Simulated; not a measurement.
# AlCu: the effect of functional

The system is AlCu.

```
CELL_PARAMETERS angstrom
3.01736 0.00000 0.00000
0.00000 3.01736 0.00000
0.00000 0.00000 3.01736
ATOMIC_POSITIONS crystal
Cu 0.50000 0.50000 0.50000
Al 0.00000 0.00000 0.00000
```

The cell comes from a database or a generator and needn't be the stable form of this composition.

The cell isn't the ideal one: volume scaled by 1.02.

Alike in all runs:

```yaml
Program: an electronic-structure code
Task: single point
Potentials_or_basis: all-electron LAPW, scalar-relativistic
Cutoff: 229 eV (chosen from the basis error)
Basis_error_allowed: 0.001 eV/atom
k_mesh: 9 × 9 × 9
Occupations: fermi-dirac, width 0.05 eV
Spin: no spin polarisation
```

```csv
functional,pressure (GPa)
LDA,?
PBEsol,-6.6
r2SCAN,-6.9
```

Question: What does the run with functional LDA give?

Answer: Pressure -10.3 GPa.

Runs at the PBE level aren't shown here.

Wall times with 2 atoms in the input: PBEsol single point, 8.6 s; LDA single point, 8.7 s; r2SCAN single point, 10 s. They ran on one thread of Intel Xeon at 2.7 GHz. Each time covers all that its run computed. The hosts were shared, so the times are rough. The program was a development build.
